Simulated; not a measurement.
Crystal: GaP.

```
Ga P
1.0
     3.84172    0.00000    0.00000
    -1.92086    3.32703    0.00000
     0.00000    0.00000    6.33293
Ga P
2 2
Direct
  0.33333 0.66667 0.00005
  0.66667 0.33333 0.50005
  0.33333 0.66667 0.37395
  0.66667 0.33333 0.87395
```

Measurements of this composition are mostly on another form, of space group No. 216.

Base run:

- Program: an electronic-structure code
- Functional: LDA
- Potentials or basis: built-in PAW
- Cutoff: 420 eV (not typed: the program's choice for these potentials)
- k mesh: 8 × 8 × 4
- Occupations: fermi-dirac, width 0.05 eV
- Spin: no spin polarisation

Its results: band gap on the k mesh 1.20 eV, direct; pressure -2.8 GPa; largest force 0.008 eV/Å.

Problem. The run is repeated on the same cell with these changes: functional from LDA to PBE; potentials or basis from built-in PAW to NC; cutoff from 420 eV (not typed: the program's choice for these potentials) to 1088 eV (not typed: the program's choice for these potentials). What comes out?

Solution. Band gap on the k mesh 1.36 eV, direct; pressure 2.6 GPa; largest force 0.003 eV/Å.

Caveats: the PAW data sets come from PBE, with cores solved anew for the run's functional, which leaves a small shift of forces and pressure (some runs).

Wall-clock times with 4 atoms in the input: LDA band structure, 3.8 s; PBE band structure, 8.2 s. They ran on 2 threads of AMD EPYC 9B45 (Zen 5). The times give a sense of scale, and aren't a controlled comparison. The hosts were shared with other jobs. The program was a development build.
